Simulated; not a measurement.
# From band curvature to drive current

Plane-wave DFT, PBE, scalar-relativistic PAW potentials, cutoff 420 eV, no spin-orbit coupling; no spin polarisation. Relaxed crystals whose conduction band edge is a single valley at Γ; masses by central differences along the Cartesian axes of the standard setting. A star marks a structure that wasn't matched here to a measured phase, so it may never have been made and needn't be stable; unstarred phases aren't always the most stable ones.

| crystal | gap (eV) | gap kind | m_x | m_y | m_z (mₑ) |
| --- | --- | --- | --- | --- | --- |
| InGaO₃ (P6_3/mmc) | 1.34 | indirect | 0.19 | 0.19 | 0.16 |
| AlN (P6_3mc) | 4.03 | direct | 0.296 | 0.296 | 0.282 |
| InGaP₂ (R3m)* | 0.53 | direct | 0.0595 | 0.0595 | 0.0856 |
| InP (F-43m) | 0.44 | direct | 0.039 | 0.039 | 0.039 |

Q: Take a film 7 nm thick, normal along z, current along x, at 300 K. Work out the injection velocity, the density-of-states capacitance and the confinement shift.

A: For a non-degenerate gas v_T = √(2k_BT/πm_x) = 5.38×10⁶ cm/s ÷ √(m_x/mₑ); one valley with both spins has C_Q = e²√(m_x m_y)/πħ² = 66.9 μF/cm² × √(m_x m_y)/mₑ; hard walls lift the first subband by ħ²π²/(2m_z t²) = 376 meV nm² ÷ (t² m_z/mₑ).
```csv
crystal,v_T (10⁷ cm/s),C_Q (μF/cm²),shift (meV)
InGaO₃ (P6_3/mmc),1.23,12.7,48
AlN (P6_3mc),0.99,19.8,27
InGaP₂ (R3m)*,2.21,4.0,90
InP (F-43m),2.72,2.6,197
```

Q: With a gate oxide of 1 nm equivalent thickness (3.45 μF/cm²), which gives the most current per gate overdrive in the ballistic limit?

A: The gate capacitance is the series value C_G = 1/(1/C_ox + 1/C_Q), and the current goes as C_G v_T: InGaP₂ (R3m)* 1.00, InP (F-43m) 0.99, InGaO₃ (P6_3/mmc) 0.82, AlN (P6_3mc) 0.71 (relative). For an isotropic mass C_G v_T peaks where C_Q = C_ox, at about 0.05 mₑ. This measure doesn't part those within 10 % of the top value: InGaP₂ (R3m)*, InP (F-43m). C_Q is the degenerate value and v_T the non-degenerate one; at high drain bias only forward-going states fill, which halves C_Q, while degeneracy raises the velocity, so values within about 10 % of each other aren't ranked. Scattering and the charge centroid are left out, and so are side valleys, which confinement lifts less and can make the lowest. Members with gaps over 3 eV here are hard to dope and contact. Where the shift is over a third of the gap (InP (F-43m)) the band isn't parabolic that far up, so the true shift is smaller and the mass larger. Semilocal functionals give gaps too small and so, as a rule, masses too light.

Cost: about 8 core-minutes for the runs cited, on Arm Neoverse V2, AMD EPYC 7R43 (Zen 3), Arm Neoverse V1 (shared hosts).